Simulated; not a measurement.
**HPbBrO: 79Br NMR of the central transition**

Cell: a Materials Project structure (computed, not necessarily an observed phase).

```cif
data_HPbBrO
_symmetry_space_group_name_H-M 'Pnma'
_symmetry_Int_Tables_number 62
_cell_length_a 7.5047
_cell_length_b 4.1485
_cell_length_c 10.1790
_cell_angle_alpha 90.000
_cell_angle_beta 90.000
_cell_angle_gamma 90.000
loop_
_atom_site_label
_atom_site_type_symbol
_atom_site_symmetry_multiplicity
_atom_site_Wyckoff_symbol
_atom_site_fract_x
_atom_site_fract_y
_atom_site_fract_z
H H 4 c 0.2981 0.2500 0.6142
Pb Pb 4 c 0.1956 0.2500 0.9158
Br Br 4 c 0.0544 0.7500 0.6798
O O 4 c 0.3777 0.2500 0.5383
```

One atom of each set is listed.

Level of theory: DFT, PBE, plane waves and PAW, scalar-relativistic, 420 eV cutoff, Γ-centred 3×5×2 k-points, Fermi–Dirac smearing 0.02 eV.

79Br has I = 3/2 and Q = 308.7 mb (Pyykkö 2018); at 14.1 T its Larmor frequency is ν₀ = 150.9 MHz. Only the quadrupole interaction is simulated: positions count from each site's isotropic chemical shift, and shift anisotropy, dipolar and J coupling are left out.

Problem. What does the 79Br spectrum (static powder) show for each site?

Solution. 

```json
{"site": "Br", "first shell": "5 Pb at 3.28–3.54 Å", "C_Q (MHz)": "30.7", "η": "0.32", "P_Q (MHz)": "31.2", "δ_QIS (ppm)": "-1071", "breadth (kHz)": "1046"}
```

δ_QIS = −(ν_Q²/30ν₀²)[I(I+1) − 3/4](1 + η²/3) × 10⁶ ppm with ν_Q = 3|C_Q|/[2I(2I−1)]; it falls as 1/B₀² in ppm, and the breadth as 1/B₀ in kHz.

Without spin–orbit coupling the gradients at and beside Pb can be off by some per cent, at some sites by more.

Hardware: 1 thread of Arm Neoverse V2 (aarch64; 8 cores open to the job, memory cap 2.5 GiB, no GPU), a shared host with a load of 0.5 a core. Wall time 24 s, CPU time 24 s, peak memory 0.67 GiB.
